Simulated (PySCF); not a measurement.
# Methylenecyclopropane (C₄H₆): geometry, NMR shifts, spin-spin couplings, electronic excitations and core binding energies

Wanted: the NMR shifts, spin-spin couplings, electronic excitations and core binding energies of Methylenecyclopropane (C₄H₆) (`C=C1CC1`), by calculation.

The runs use PySCF 2.14.0, with density-fitted response routines of our own; the level of theory stands in each step. All values are computed, except where a source is named. Atoms count from 0, in the outputs and in this text.

### Step 1. The starting structure

10 atoms, charge 0, multiplicity 1; geometry from: MMFF94s.

Bonds of the start (Å): C0–C1 1.31, C1–C2 1.41, C2–C3 1.57, C3–C1 1.41, C0–H4 1.08, C0–H5 1.08, C2–H6 1.08, C2–H7 1.08, C3–H8 1.08, C3–H9 1.08.

### Step 2. Geometry optimisation at PBE0-D3(BJ)/def2-SVP

Job settings and geometry (Å):

```
{"job": {"xc": "PBE0", "basis": "def2-SVP", "d3": "d3bj", "grid": 1, "kind": "geom"}, "charge": 0, "multiplicity": 1}
C      1.540832    -0.467370    -0.031093
C      0.284263    -0.086224    -0.005737
C     -1.062173    -0.495547    -0.027089
C     -0.606272     1.001625     0.060757
H      2.344830     0.258840     0.010248
H      1.803990    -1.517275    -0.093967
H     -1.450506    -0.963210     0.866847
H     -1.454513    -0.854305    -0.968363
H     -0.702229     1.616183    -0.823406
H     -0.698222     1.507283     1.011803
```

Command:

```
$ OMP_NUM_THREADS=1 python probes_run.py task.json out
```

One launch serves the whole session: the jobs run in the order shown.

**Question.** This job is followed by: GIAO PBE0/pcSseg-1 NMR shielding, non-relativistic, gas phase; B3LYP/pcJ-1 indirect spin-spin coupling, non-relativistic, gas phase; TDDFT CAM-B3LYP/def2-SVPD, vertical, gas phase, core orbitals frozen in the response; GIAO KT3/pcSseg-2 NMR shielding, non-relativistic, gas phase; delta-SCF UKS SCAN, pcX-2 on the ionised atom, pcseg-1 elsewhere, spin-free X2C. Predict these results of the whole session: point group; rotational constants (main isotopes); 13C shifts against TMS (PBE0/pcSseg-1, means over atoms taken as alike); 1H shifts against TMS (PBE0/pcSseg-1, means over atoms taken as alike); largest coupling of the table (B3LYP/pcJ-1); lowest singlet (CAM-B3LYP/def2-SVPD); brightest single state of those computed; lowest triplet; vertical ionisation energy (ΔSCF); C1s binding energies, SCAN/pcX-2; range of the shift of C1.

The runs gave:

| quantity | value |
| --- | --- |
| point group | C2v |
| rotational constants (main isotopes) | 19.63, 6.87, 5.46 GHz |
| 13C shifts against TMS (PBE0/pcSseg-1, means over atoms taken as alike) | 139.6, 111.8, 5.0 ppm |
| 1H shifts against TMS (PBE0/pcSseg-1, means over atoms taken as alike) | 5.82, 1.08 ppm |
| largest coupling of the table (B3LYP/pcJ-1) | 1J(C,H) C0–H4, 171.6 Hz |
| lowest singlet (CAM-B3LYP/def2-SVPD) | 6.71 eV (185 nm), f = 0.000 |
| brightest single state of those computed | state 2, 7.24 eV, f = 0.467 |
| lowest triplet | 4.30 eV |
| vertical ionisation energy (ΔSCF) | 9.73 eV |
| C1s binding energies, SCAN/pcX-2 | C2 290.79, C1 290.61, C0 290.17 eV |
| range of the shift of C1 | 132.6 to 139.6 ppm |

Relaxing lowered the energy by 0.187 eV in 4 steps; the close pair that moved most is C1–C2, from 1.407 to 1.462 Å. The most deshielded carbon is C1 (fully substituted alkene carbon), at 139.6 ppm: as expected for a trigonal carbon in a double bond. The most deshielded hydrogen is H4, H5 (mean) (hydrogen on a terminal =CH2 carbon), at 5.82 ppm: olefinic region. At PBE0/pcSseg-1: The widest tensor belongs to C1: span 251 ppm, with a paramagnetic part of -216 ppm. Of the pairs tabulated at B3LYP/pcJ-1, C0–H4 (mean over like pairs) couples most strongly (171.6 Hz; Fermi contact 170.4 Hz). Couplings across rotatable bonds belong to this one conformer; where others are populated, the observed values are averages. The lowest singlet, at 6.71 eV, is HOMO−1→LUMO 0.98 and is dark; of the 10 states computed, the strongest absorption comes from state 2 at 7.24 eV. The lowest triplet lies 2.40 eV below the lowest singlet (triplets in Tamm-Dancoff, singlets in full TDDFT). The orbital energy would give 8.76 eV for ionisation, ΔSCF gives 9.73 eV. The dipole moment, 0.45 D, compares with 0.40 D measured. C2 (three-membered-ring carbon) binds its C1s electron 0.62 eV more tightly than C0 (terminal =CH2 carbon).

**Sources of the measured values.**

From NIST CCCBDB Release 22 (SRD 101), experimental dipoles, for the gas: dipole moment 0.402 D.

Cost: 6 timed runs behind this (inputs of 10 atoms) needed 3.8 to 21 s of wall time each (median 10 s), on one thread of Arm Neoverse V2. Among them: PBE0/pcSseg-1 NMR shielding, 3.8 s; B3LYP/pcJ-1 indirect spin-spin coupling, 6.7 s; PBE0-D3(BJ)/def2-SVP geometry optimisation, 8 s; KT3/pcSseg-2 NMR shielding, 19 s; TDDFT CAM-B3LYP/def2-SVPD, 21 s. This isn't a like-for-like benchmark. The hosts were shared, so the times are rough.
